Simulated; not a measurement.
## Does relaxation matter for the field gradients of SiO₂?

Start: a Materials Project structure (computed, not necessarily an observed phase), taken as it stands.

Space group R-3:H (No. 148); a = 12.4918, c = 7.1126 Å, γ = 120.00°.

| site | Wyckoff | site symmetry | x | y | z |
| --- | --- | --- | --- | --- | --- |
| Si | 18f | 1 | 0.5853 | 0.6860 | 0.6290 |
| O7 | 18f | 1 | 0.9604 | 0.6065 | 0.5766 |
| O8 | 18f | 1 | 0.4386 | 0.1995 | 0.3956 |

One atom of each set is listed; the run and its k-mesh use a cell of 18 atoms with edges of 7.59, 7.59, 7.59 Å.

The numbers come from a DFT calculation (PBE, plane waves and PAW (field gradients read without the response of the frozen cores, which leaves them typically 4 to 6 % off), scalar-relativistic, 420 eV cutoff, Γ-centred 4×4×4 k-points, Fermi–Dirac smearing 0.02 eV).

The largest force at the start is 0.31 eV/Å. Relaxing the ions at fixed cell moves them by 0.072 Å at most (atom 7, O) and 0.050 Å rms.

| site | moved (Å) | first shell before | first shell after | V_zz before (10²¹ V/m²) | η before |
| --- | --- | --- | --- | --- | --- |
| Si | 0.032 | 4 O at 1.61 Å | 4 O at 1.62–1.63 Å | -0.75 | 0.26 |
| O7 | 0.072 | 2 Si at 1.61 Å, angle 149° | 2 Si at 1.62–1.63 Å, angle 146° | 9.75 | 0.14 |
| O8 | 0.037 | 2 Si at 1.61 Å, angle 146° | 2 Si at 1.62–1.63 Å, angle 144° | 9.62 | 0.18 |

(1) What are V_zz and η after the relaxation?

## Answers

(1) 

| site | V_zz after | η after | change of V_zz |
| --- | --- | --- | --- |
| Si | -0.64 | 0.10 | +0.11 |
| O7 | 9.95 | 0.17 | +0.20 |
| O8 | 9.83 | 0.22 | +0.21 |

The largest change of V_zz is on O8, from 9.62 to 9.83. In per cent, |V_zz| changes by -14 on Si, +2 on O (all sites that start above 0.5). Where |V_zz| stays above 0.1, η moves most on Si, from 0.26 to 0.10.

Run times: of two timed runs behind this (inputs of 18 atoms), the shorter took 13 s of wall time and the longer 34 s, on one thread of AMD EPYC 9R14 (Zen 4). Launch command: `dft run input.yaml --threads 1 --pin off --max-ram 3072MiB --backend cpu --events-out ev --progress --plain --runs-dir out`. The hosts were shared with other jobs. The program was a development build.
